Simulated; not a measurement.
# Band structure of K2HgO2

```xyz
5
Lattice="-1.9640 1.9640 6.9400 1.9640 -1.9640 6.9400 1.9640 1.9640 -6.9400" Properties=species:S:1:pos:R:3 pbc="T T T"
K     0.0000    0.0000    4.5943
K     0.0000    0.0000    9.2857
Hg    0.0000    0.0000    0.0000
O     0.0000    0.0000    1.9571
O     0.0000    0.0000   11.9229
```

Atom numbers follow the list: K1, K2, Hg3, O4, O5.

The cell is COD entry 1537420, as deposited and not checked against the literature; nothing was relaxed.

No spin–orbit coupling, which matters for the heavy atoms here.

These are results of DFT, PBE, all-electron LAPW, scalar-relativistic, not measurements.

Sampling and basis: a Γ-centred 5×5×7 k mesh, Fermi–Dirac smearing of 0.02 eV, basis error target 1 meV/atom, no spin polarisation; this mesh doesn't keep the crystal's whole symmetry, which leaves small spurious terms.

Points in fractions of the reciprocal vectors of this cell: Γ (0, 0, 0), X (0, 0, 0.5), P (0.25, 0.25, 0.25), N (0, 0.5, 0), M (0.5, 0.5, -0.5), S (0.27, 0.73, -0.27), S0 (-0.27, 0.27, 0.27). The path joins them by straight lines in the order Γ–X–P–N–Γ–M–S–S0–Γ; legs that retrace an earlier one aren't tabulated. Energies are in eV from the top of the valence band.

Question: List the levels at X between -5 and 5 eV.

Answer: -2.54, -1.88, -1.41, -1.37, -0.25, -0.22, 3.27, 3.62, 4.91.

Question: List the levels at N between -5 and 5 eV.

Answer: -3.35, -2.09, -1.77, -1.12, -0.67, -0.26, 2.28, 4.08.

Question: List the levels at Γ between -5 and 5 eV.

Answer: -4.13, -2.00, -0.90 (×2), 0.00 (×2), 2.37.

Question: What is the band gap?

Answer: 2.26 eV, indirect from Γ to the line S0 (-0.27, 0.27, 0.27)–Γ.

Time and hardware: the run behind this (5 atoms in its input) took 2.9 min on 2 threads (processor not recorded). The program was a development build.
